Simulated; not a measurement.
Calculated field gradients at the nuclei for LaTiNO2

The cell is a Materials Project structure (computed, not necessarily an observed phase), taken as it stands.

```cif
data_LaTiNO2
_symmetry_space_group_name_H-M 'P2_1'
_symmetry_Int_Tables_number 4
_cell_length_a 5.5752
_cell_length_b 5.5638
_cell_length_c 8.0691
_cell_angle_alpha 90.000
_cell_angle_beta 90.089
_cell_angle_gamma 90.000
loop_
_atom_site_label
_atom_site_type_symbol
_atom_site_symmetry_multiplicity
_atom_site_Wyckoff_symbol
_atom_site_fract_x
_atom_site_fract_y
_atom_site_fract_z
La1 La 2 a 0.2515 0.5065 0.2420
La2 La 2 a 0.2446 0.5044 0.7577
Ti5 Ti 2 a 0.7354 0.5073 0.0025
Ti6 Ti 2 a 0.7526 0.5037 0.4850
N9 N 2 a 0.4489 0.2963 0.0000
N10 N 2 a 0.7584 0.5007 0.2533
O13 O 2 a 0.5547 0.1965 0.4990
O14 O 2 a 0.9399 0.1794 0.9998
O15 O 2 a 0.0587 0.3092 0.4985
O16 O 2 a 0.7690 0.4959 0.7492
```

One atom of each set is listed.

The numbers come from a DFT calculation (r2SCAN, plane waves and PAW, scalar-relativistic, 500 eV cutoff, Γ-centred 4×4×3 k-points, Fermi–Dirac smearing 0.02 eV).

Conventions: |V_zz| ≥ |V_yy| ≥ |V_xx|, η = (V_xx − V_yy)/V_zz, C_Q = eQV_zz/h.

139La: I = 7/2, Q = 206.0 mb; 49Ti: I = 7/2, Q = 247.0 mb; ¹⁴N: I = 1, Q = 20.44 mb; O-17: I = 5/2, Q = -25.58 mb. Q values from Pyykkö, Mol. Phys. 116, 1328 (2018).

```json
{"site": "La1", "atoms": "2", "first shell": "5 O at 2.42–2.84 Å, 4 N at 2.53–3.04 Å; also 3 O at 3.18–3.20 Å", "V_zz (10²¹ V/m²)": "-14.31", "η": "0.50", "C_Q (MHz)": "-71.3"}
{"site": "La2", "atoms": "2", "first shell": "4 O at 2.42–2.65 Å, 3 N at 2.54–2.80 Å; also 1 O at 2.92 Å, 1 N at 3.06 Å", "V_zz (10²¹ V/m²)": "-13.94", "η": "0.46", "C_Q (MHz)": "-69.4"}
{"site": "Ti5", "atoms": "2", "first shell": "3 N at 1.91–2.03 Å, 3 O at 2.05–2.15 Å", "V_zz (10²¹ V/m²)": "1.35", "η": "0.43", "C_Q (MHz)": "8.08"}
{"site": "Ti6", "atoms": "2", "first shell": "1 N at 1.87 Å, 5 O at 2.00–2.13 Å", "V_zz (10²¹ V/m²)": "-4.79", "η": "0.05", "C_Q (MHz)": "-28.6"}
{"site": "N9", "atoms": "2", "first shell": "2 Ti at 1.91–1.98 Å, angle 159°; also 4 La at 2.53–3.06 Å", "V_zz (10²¹ V/m²)": "-2.30", "η": "0.42", "C_Q (MHz)": "-1.14"}
{"site": "N10", "atoms": "2", "first shell": "2 Ti at 1.87–2.03 Å, angle 175°; also 4 La at 2.75–2.83 Å", "V_zz (10²¹ V/m²)": "-2.77", "η": "0.02", "C_Q (MHz)": "-1.37"}
{"site": "O13", "atoms": "2", "first shell": "2 Ti at 2.03–2.04 Å, angle 155°; also 4 La at 2.58–3.21 Å", "V_zz (10²¹ V/m²)": "1.90", "η": "0.13", "C_Q (MHz)": "-1.18"}
{"site": "O14", "atoms": "2", "first shell": "2 Ti at 2.05–2.15 Å, 2 La at 2.42 Å; also 2 La at 3.16–3.18 Å", "V_zz (10²¹ V/m²)": "1.24", "η": "0.89", "C_Q (MHz)": "-0.769"}
{"site": "O15", "atoms": "2", "first shell": "2 Ti at 2.00–2.02 Å, angle 154°; also 4 La at 2.57–3.20 Å", "V_zz (10²¹ V/m²)": "1.94", "η": "0.73", "C_Q (MHz)": "-1.20"}
{"site": "O16", "atoms": "2", "first shell": "2 Ti at 2.05–2.13 Å, angle 172°; also 4 La at 2.65–2.92 Å", "V_zz (10²¹ V/m²)": "0.35", "η": "0.64", "C_Q (MHz)": "-0.214"}
```

At O13 and O15 V_zz runs parallel to the line that joins its two neighbours (within 3°) in each case. At Ti6 V_zz points along its shortest bond, to N (within 2°). At N9 V_zz points along the line of its two bonds (within 7°).

The largest force is 0.3 eV/Å, so the atoms aren't at the calculated equilibrium and relaxing them would move these values. Without spin–orbit coupling (the program notes it for La) the gradients can shift by some per cent, and by up to a factor of two, as the program warns.

The run behind this (20 atoms in its input) took 2 min on one thread of Intel Xeon Platinum 8488C (Sapphire Rapids). The command was `dft run input.yaml --threads 1 --pin off --max-ram 2560MiB --backend cpu --events-out ev --progress --plain --runs-dir out`. The host was shared, and the program was a development build.
